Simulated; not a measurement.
Clean, relaxed (001) surface of P, space group Cmce (No. 64) (top face towards +c; atoms held fixed, by place in the list: 1, 2, 3, 4, 5, 6, 7, 8):

```
CELL_PARAMETERS angstrom
6.64505 0.00000 0.00000
-1.66126 5.09576 0.00000
0.00000 0.00000 24.73451
ATOMIC_POSITIONS crystal
P 0.44681 0.78724 0.34365
P 0.94681 0.78724 0.34365
P 0.19681 0.78724 0.40366
P 0.69681 0.78724 0.40366
P 0.30319 0.21276 0.42788
P 0.80319 0.21276 0.42788
P 0.05319 0.21276 0.48789
P 0.55319 0.21276 0.48789
P 0.44356 0.77389 0.49809
P 0.94356 0.77389 0.49809
P 0.17821 0.71234 0.55705
P 0.67821 0.71234 0.55705
P 0.28193 0.12603 0.58860
P 0.78193 0.12603 0.58860
P 0.04485 0.17773 0.64339
P 0.54485 0.17773 0.64339
```

Level of theory: DFT PBE+D3(BJ), scalar-relativistic, plane waves, PAW. Plane waves to 420 eV, a k mesh through Γ of 5×6×1 on the computed 16-atom cell and Gaussian smearing (0.10 eV); no spin polarisation. The cell repeats along c with a dipole correction in the vacuum.

E_ads counts from the clean slab and the free adsorbate (spin-polarised where it has unpaired electrons); negative means bound. With the adsorbate the cell is lengthened along c to keep the vacuum.

Question: S (atom) is put at the top (P) at (0.54, 0.18) site, one adsorbate per 33.9 Å². What structure does it relax to?

Answer: E_ads = -3.79 eV. Contacts: S–P 1.99 Å.

```xyz
17
Lattice="6.6450 0.0000 0.0000 -1.6613 5.0958 0.0000 0.0000 0.0000 26.7345" Properties=species:S:1:pos:R:3 pbc="T T T"
P     1.6613    4.0116    8.5000
P     4.9838    4.0116    8.5000
P     0.0000    4.0116    9.9842
P     3.3225    4.0116    9.9842
P     1.6613    1.0842   10.5834
P     4.9838    1.0842   10.5834
P     0.0000    1.0842   12.0676
P     3.3225    1.0842   12.0676
P     1.6682    3.9762   12.4288
P     4.9733    3.9667   12.4155
P    -0.0119    3.7372   13.8858
P     3.3315    3.7201   13.9236
P     1.6345    0.7485   14.6196
P     5.0067    0.7563   14.6009
P    -0.0063    1.0786   15.9636
P     3.3330    0.6838   16.1345
S     3.3329    2.4703   17.0031
```

Each end is the local minimum or symmetric point that its start leads to. The slab is only 7.7 Å thick, so the energies aren't converged with thickness.

The adsorbed runs have no spin polarisation, so weakly bound open-shell ends lie too high.

Wall time of the runs, where recorded: PBE+D3(BJ) cell relaxation (4 atoms), 1.7 min on one thread; PBE+D3(BJ) single point, 3.7 min on one thread; PBE+D3(BJ) relaxation (4 runs, 16 to 17 atoms), 3.3 to 6.1 min each on 2 threads. They ran on various AMD EPYC, Arm Neoverse and Intel Xeon processors (where recorded). Launch command of the longest: `dft run input.yaml --threads 2 --pin off --max-ram 5120MiB --backend cpu --events-out ev --progress --plain --runs-dir out`. The times give a sense of scale, and aren't a controlled comparison. Some hosts were shared, so the times are rough. The program was a development build.
